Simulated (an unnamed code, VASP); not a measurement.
One calculation of HfS2, two programs

Contents of run.py:

```python
from ase.calculators.vasp import Vasp
from ase.dft.bandgap import bandgap
from ase.io import read

atoms = read('POSCAR')
calc = Vasp(
    directory='calc',
    xc='rpbe',
    pp='PBE',
    setups='minimal',
    prec='Accurate',
    encut=500,
    ediff=1e-06,
    ismear=0,
    sigma=0.05,
    lreal=False,
    lasph=True,
    nelm=100,
    algo='Normal',
    isif=2,
    lwave=False,
    lcharg=False,
    kpts=[8, 8, 5],
    gamma=True,
    nbands=15,
)
atoms.calc = calc

print('energy (eV):', atoms.get_potential_energy())
print('free energy (eV):', atoms.get_potential_energy(force_consistent=True))
print('forces (eV/A):')
print(atoms.get_forces())
print('stress (eV/A^3, Voigt):', atoms.get_stress())
print('Fermi level (eV):', calc.get_fermi_level())
gap, top, bottom = bandgap(calc)
print('band gap (eV):', gap, 'from (spin, k, band)', top, 'to', bottom)
```

The input POSCAR:

```
HfS2
1.0
    3.6396641800      0.0000000000      0.0000000000
   -1.8198320900      3.1520416411      0.0000000000
    0.0000000000      0.0000000000      6.0555624700
Hf S
1 2
Direct
    0.0000000000      0.0000000000      0.0000000000
    0.3333333333      0.6666666667      0.2360479500
    0.6666666667      0.3333333333      0.7639520500
```

input.yaml

```yaml
crystal:
  lattice:
    - [3.63966418, 0.0, 0.0]
    - [-1.81983209, 3.1520416411, 0.0]
    - [0.0, 0.0, 6.05556247]
  atoms:
    - { symbol: Hf, position: [0.0, 0.0, 0.0] }
    - { symbol: S, position: [0.3333333333, 0.6666666667, 0.23604795] }
    - { symbol: S, position: [0.6666666667, 0.3333333333, 0.76395205] }
hamiltonian:
  xc: rpbe
  pseudopotentials: { kind: paw }
kpoints:
  mp_grid: { grid: [8, 8, 5] }
scf:
  occupations: { method: gaussian, width: 0.05 }
output:
  forces: true
  stress: true
  eigenvalues: true
```

The cell is a database's computed one.

Alike in both runs: task single point; functional RPBE; k mesh 8 × 8 × 5; occupations gaussian, width 0.05 eV; no spin polarisation.

|  | VASP | unnamed code |
| --- | --- | --- |
| version | VASP 6.6.1 | unnamed code |
| potentials or method | VASP PAW PBE potentials, release 64 (Hf, S) | unnamed-code PAW |
| plane-wave cutoff (eV) | 500 | 420 |
| valence electrons in the cell | 16 | 38 |

The unnamed code gave:

* gap on the k mesh at the Fermi level (eV): 1.27
* least direct gap on the mesh (eV): 1.99
* pressure (GPa): 4.2
* largest component of the traceless stress (GPa): 0.47
* rms of the force components (eV/Å): 0.153

Which values does VASP return?

gap on the k mesh at the Fermi level (eV): 1.26; least direct gap on the mesh (eV): 1.97; pressure (GPa): 3.1; largest component of the traceless stress (GPa): 0.76; rms of the force components (eV/Å): 0.100.

Atom by atom the forces differ by 0.054 eV/Å (rms over components). The functional is the same, so the differences come from potentials, cutoffs and numerics. The two sets of potentials don't hold the same shells in valence.

Caveats: spin-orbit coupling is left out, which moves the levels of the heavy elements; this functional lacks dispersion, which binds the layers, so the pressure and a relaxed spacing across them are unreliable; the PAW data sets were made with another functional, which shifts forces and pressure a little (VASP); an odd mesh through Γ misses points on the zone boundary, where band edges often lie (VASP); odd divisions of the mesh miss points on the zone boundary, where band edges often lie, so the gap on the mesh can be too wide (unnamed code); the PAW data sets come from PBE, with cores solved anew for the run's functional, which leaves a small shift of forces and pressure (unnamed code). RPBE gaps usually lie below the measured ones, often by a third to a half.

Time and hardware:

|  | VASP | unnamed code |
| --- | --- | --- |
| wall time | not given | 2.9 s |
| run on | 1 core | 2 threads |
| processor | Intel Xeon Platinum 8259CL (Skylake/Cascade Lake) | Intel Xeon at 2.7 GHz |
| launch command | `python run.py` | `dft run input.yaml --threads 2 --pin off --max-ram 5632MiB --backend cpu --events-out ev --progress --plain --runs-dir out` |

Each time is that of a single run on a shared host, so it is rough. A run may also have computed things that aren't shown. The unnamed code was a development build. These times show the scale of the cost.
